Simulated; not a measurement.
NiS:

```
CELL_PARAMETERS angstrom
3.42500 0.00000 0.00000
-1.71250 2.96614 0.00000
0.00000 0.00000 5.34000
ATOMIC_POSITIONS crystal
Ni 0.00000 0.00000 0.50000
Ni 0.00000 0.00000 0.00000
S 0.66667 0.33333 0.75000
S 0.33333 0.66667 0.25000
```

```yaml
Program: an electronic-structure code
Task: relaxation of cell and atoms
Functional: PBE
Dispersion: D4
Potentials_or_basis: built-in PAW
Cutoff: "420 eV (not typed: the program's choice for these potentials)"
k_mesh: 9 × 9 × 5
Occupations: fermi-dirac, width 0.05 eV
Spin: collinear spin, ferromagnetic start
Starting_moments: "[1.0, 1.0, 0.0, 0.0] μB"
```

At the start: volume 13.56 Å³/atom.

Question: How do energy, volume and symmetry change on relaxing?

Answer: It ends after 5 steps and the volume is 13.01 Å³/atom (-4.1 %); space group P6_3/mmc (No. 194, to 0.05 Å); moment 0.00 μB per cell.

The path:
```tsv
step	energy change (eV)	largest force (eV/Å)	volume (Å³)
1	0.0000	0.0000	54.25
2	-0.0404	0.0000	53.00
3	-0.0500	0.0000	51.99
4	-0.0500	0.0000	52.04
5	-0.0494	0.0000	52.04
```

Final structure:
```yaml
crystal:
  lattice:
    - [3.40631, 0.00000, 0.00000]
    - [-1.70315, 2.94995, 0.00000]
    - [0.00000, 0.00000, 5.17913]
  atoms:
    - { symbol: Ni, position: [0.00000, 0.00000, 0.50000] }
    - { symbol: Ni, position: [0.00000, 0.00000, 0.00000] }
    - { symbol: S, position: [0.66667, 0.33333, 0.75000] }
    - { symbol: S, position: [0.33333, 0.66667, 0.25000] }
```

Caveat: the plane-wave basis is chosen anew once the cell has moved, so the energies of steps on either side of that aren't comparable; pairwise dispersion overbinds metals, which lowers pressure and volume; the starting moments weren't kept.

The PBE+D4 cell relaxation behind this (4 atoms in its input) took 43 s (wall time) on 2 threads of Intel Xeon at 2.5 GHz (Skylake/Cascade Lake), with a peak memory of 0.44 GiB. Launch command: `dft run input.yaml --threads 2 --pin off --max-ram 5632MiB --backend cpu --events-out ev --progress --plain --runs-dir out`. The host was shared, and the program was a development build.
